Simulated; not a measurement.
**A run on Hf2S that went wrong**

Intended: Hf2S, PBEsol, plane waves and PAW. The input:

```yaml
crystal:
  lattice:
    - [3.3742737662, 0.0, 0.0]
    - [-1.6871368831, 2.9222068008, 0.0]
    - [0.0, 0.0, 11.71740703]
  atoms:
    - { symbol: Hf, position: [0.6778988706, 0.3414937414, 0.8998521734] }
    - { symbol: Hf, position: [0.275108346, 0.6651409164, 0.3939319152] }
    - { symbol: Hf, position: [0.7586061123, 0.389519775, 0.5909444488] }
    - { symbol: Hf, position: [0.3187982843, 0.671156299, 0.1024850446] }
    - { symbol: S, position: [-0.1487416896, -0.1593158223, 0.7488287696] }
    - { symbol: S, position: [-0.0162067437, -0.0583366406, 0.2641724761] }
basis:
  ecutwfc: 420
kpoints:
  mp_grid: { grid: [6, 6, 2] }
hamiltonian:
  xc: pbesol
scf:
  occupations: { method: gaussian, width: 0.1 }
output:
  forces: true
  stress: true
  eigenvalues: true
relax:
  adjacent_minimum: "off"
  f_tol: 0.005
  max_steps: 3
  cell: { stress_tol: 0.05 }
```

Command:

```bash
dft run input.yaml --threads 1 --pin off --max-ram 2560MiB --backend cpu --events-out ev --progress --plain --runs-dir out
```

The program printed (HF is the Harris–Foulkes energy, dr2 the density residual in eV):

```text
Initial density: superposition of atomic densities, corrected by the library's trained network
SCF iter   1: HF=-64166.450624 eV  Δρ=6.16e-3  dr2=7.19e-2
SCF iter   2: HF=-64166.444056 eV  Δρ=3.72e-3  dr2=2.51e-2
SCF iter   3: HF=-64166.441212 eV  Δρ=8.95e-4  dr2=2.63e-3
SCF iter   4: HF=-64166.440367 eV  Δρ=5.57e-4  dr2=8.48e-4
   ...
SCF 1 converged in 9 iterations: F = -64166.440184 eV  dr2 = 6.79e-8
relax step   1: F+E_penalty+E_count = -64166.44018449 eV  Δ(F+E_penalty+E_count) = +0.000e0 eV  max|allowed force component| = 3.963e0 eV/Å  Δτ_max = 0.0000 Å  P = +4.376 GPa  Ω = 115.537 Å³  (9 SCF iters, dr2 threshold 1.00e-7 eV, accepted)
Crystal: 6 atoms, lattice volume = 113.411 Å³
Basis set: ecut = 420 eV, 2247 PW (Γ), exchange–correlation on 48×48×160 points (8 copies of the dense FFT grid, shifted against one another)
Initial density: handed on by an earlier stage of this run
SCF 2 converged in 10 iterations: F = -64168.018611 eV  dr2 = 4.34e-7
relax step   2: F+E_penalty+E_count = -64168.01861101 eV  Δ(F+E_penalty+E_count) = -1.578e0 eV  max|allowed force component| = 1.732e0 eV/Å  Δτ_max = 0.1948 Å  P = +1.265 GPa  Ω = 113.411 Å³  energy of the carried Pulay correction = +5.578e-4 eV  (10 SCF iters, dr2 threshold 6.00e-7 eV, accepted)
Crystal: 6 atoms, lattice volume = 112.366 Å³
Basis set: ecut = 420 eV, 2237 PW (Γ), exchange–correlation on 48×48×160 points (8 copies of the dense FFT grid, shifted against one another)
eigensolver tolerance schedule calibrated: the retry pair's looser diagonalisation under-reported the residual by θ = 0.18 (0.22/decade); ethr = c·dr2/N_el runs at the constant in force after the calibration composes with the one it found (an armed cap, an earlier calibration), c = 2.1e-2
SCF iter  13: HF=-64168.484284 eV  Δρ=6.66e-7  dr2=9.72e-10
SCF iter  14: HF=-64168.484284 eV  Δρ=2.59e-7  dr2=1.34e-10
SCF iter  15: F=-64168.484284 eV  HF=-64168.484284 eV  Δρ=7.59e-8  dr2=2.51e-11
SCF 3 converged in 15 iterations: F = -64168.484284 eV  dr2 = 2.51e-11
relax step   3: F+E_penalty+E_count = -64168.48428433 eV  Δ(F+E_penalty+E_count) = -4.657e-1 eV  max|allowed force component| = 6.040e-1 eV/Å  Δτ_max = 0.1948 Å  P = +1.140 GPa  Ω = 112.366 Å³  energy of the carried Pulay correction = +8.357e-4 eV  (15 SCF iters, accepted)
Step failed. What follows is not a result of the run: it is the report of the last solve that finished, which converged after 15 SCF iterations.
Free energy (F): -64168.484284 eV
E sigma→0 (E₀):  -64168.478472 eV
Entropy (-TS):   -0.011625 eV (-1.937 meV/atom)
Fermi energy:    18.829095 eV
--- Forces (eV/Å), atoms counted from 1 ---
  atom   1  Hf    -0.13788630    -0.03272074     0.16985623
  atom   2  Hf     0.15061184    -0.25962839     0.22398138
  atom   3  Hf    -0.41625013    -0.14708891     0.12477970
  atom   4  Hf    -0.12355176    -0.03523622    -0.22717959
  atom   5  S      0.60398900     0.38314637    -0.23627014
  atom   6  S     -0.07691259     0.09152750    -0.05516760
--- Stress (GPa, compression-positive) ---
        0.740766      -0.910024       1.491573
       -0.910024       1.754992       0.119974
        1.491573       0.119974       0.794581
  P = ⅓ Tr σ = 1.0968 GPa (10.968 kbar)
```

Question: Why did this happen?

Answer: The fault is a relaxation cut at too few steps. Forces or stress still stood over their tolerances at the last step allowed. The cure is more steps.

Mended input, as a difference:

```diff
 relax:
-  max_steps: 3
+  max_steps: 100
```

Result of the mended run: no gap, a pressure of 0.00 GPa.

The mended run took 3.5 min on 1 thread of Arm Neoverse V2 (shared host), peak memory 0.48 GiB.